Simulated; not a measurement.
Runs of the program on ScS. Symmetry: Fm-3m, No. 225, cubic system. Conventional cell: a = 5.166 Å, b = 5.166 Å, c = 5.166 Å, α = 90.00°, β = 90.00°, γ = 90.00°. Sc (site symmetry m-3m) is surrounded by 6 S at 2.58 Å. S (site symmetry m-3m) is surrounded by 6 Sc at 2.58 Å.

| task | level | cell | smearing | gap on the mesh (eV) | pressure (GPa) | relaxed volume (Å³/atom) |
| --- | --- | --- | --- | --- | --- | --- |
| single point | PBE | as given | gaussian 0.017 eV | none | 3.1 | - |
| single point | PBE | as given | gaussian 0.021 eV | none | 3.1 | - |
| relaxation of cell and atoms | RPBE+D4 | relaxed | fermi-dirac 0.05 eV | none | 0.0 | 16.96 |
| single point | PBE | as given | gaussian 0.022 eV | none | 3.1 | - |
| single point | PBE | as given | gaussian 0.028 eV | none | 3.1 | - |
| relaxation of cell and atoms | revPBE+D4 | relaxed | fermi-dirac 0.05 eV | - | 0.0 | 16.95 |
| relaxation of cell and atoms | revPBE+D3(BJ) | relaxed | fermi-dirac 0.05 eV | - | 0.0 | (a) |
| single point | PBE | as given | gaussian 0.02 eV | none | 3.1 | - |

Alike in all rows: potentials or basis built-in PAW; no spin polarisation; k mesh 9 × 9 × 9; cutoff (eV) 420.

Q: Estimate the missing entries.

A: (a) 16.73.

Caveats: the plane-wave basis is chosen anew once the cell has moved, so the energies of steps on either side of that aren't comparable (some runs); the PAW data sets come from PBE, with cores solved anew for the run's functional, which leaves a small shift of forces and pressure (some runs); pairwise dispersion overbinds metals, which lowers pressure and volume (some runs).

A gap of «none» marks a metal or a gap under the smearing width.

Wall time of the runs with 2 atoms in the input: PBE single point (5 runs), 0.49 to 0.64 s each; revPBE+D3(BJ) cell relaxation, 2 s; revPBE+D4 cell relaxation, 2.3 s; RPBE+D4 cell relaxation, 2.5 s. They ran on 2 threads of Arm Neoverse V2. Launch command: `dft run input.yaml --threads 2 --pin off --max-ram 5632MiB --backend cpu --events-out ev --progress --plain --runs-dir out`. This isn't a like-for-like benchmark. The hosts were shared, so the times are rough. The program was a development build.
